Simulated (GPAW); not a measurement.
Runs of GPAW 26.7.0 on ZrN. The structure is cubic, space group Fm-3m (No. 225). The conventional cell has a = 4.600 Å, b = 4.600 Å, c = 4.600 Å, α = 90.00°, β = 90.00°, γ = 90.00°. Zr (site symmetry m-3m) has 6 N at 2.30 Å as nearest neighbours. N (site symmetry m-3m) has 6 Zr at 2.30 Å as nearest neighbours. 

```tsv
task	level	potentials or basis	spin	cell	k mesh	eigensolver	band path	band points	optimizer	fmax	gap on the mesh (eV)	pressure (GPa)	relaxed volume (Å³/atom)
band structure	BLYP	PAW data sets generated in the run's folder for this functional, pw	off	as given	10 × 10 × 10	davidson	GXWKGLUWLK,UX	80	-	-	-	4.7	-
relaxation of cell and atoms	LDA	the program's PAW data sets (release 1.2.1) made for this functional, pw	off	relaxed	10 × 10 × 10	-	-	-	FIRE	0.02 eV/Å	none	0.2	11.45
band structure	RPBE	the program's PAW data sets (release 1.2.1) made for this functional, pw	off	as given	10 × 10 × 10	-	GXWKGLUWLK,UX	80	-	-	-	1.4	-
band structure	r2SCAN	GPAW PAW data sets (gpaw-data 1.2.1), pw	SOC, no magnetisation	as given	7 × 7 × 7	-	GXWKGLUWLK,UX	100	-	-	-	(b)	-
relaxation of cell and atoms	PBEsol	PAW data sets generated in the run's folder for this functional, pw	off	relaxed	10 × 10 × 10	-	-	-	BFGS	0.02 eV/Å	none	0.0	(a)
```

Alike in all rows: cutoff (eV) 800; smearing fermi-dirac 0.05 eV.

Task: Fill in the values left out.

Result: (a) 11.70; (b) -3.2.

Caveats: the real-space grid changes only in steps as the cell moves (some runs); spin-orbit coupling was added after a scalar SCF, so levels and gaps hold it while energy, forces, pressure and moments don't (some runs); this program's spin-orbit splittings come out too wide for heavy elements (some runs); the PAW data sets were made with another functional, which shifts forces and pressure a little (some runs).

A k mesh can miss the band edges, and rows without SOC leave out spin-orbit coupling on Zr.

A gap of «none» marks a metal or a gap under the smearing width.

Runs at the PBE level aren't shown here.

Wall-clock times with 2 atoms in the input: RPBE band structure, 55 s; BLYP band structure, 60 s; PBEsol cell relaxation, 96 s; r2SCAN band structure, 2.5 min; LDA cell relaxation, 3 min. They ran on one thread of Arm Neoverse V1. This isn't a like-for-like benchmark. The hosts were shared with other jobs, which can slow a run.
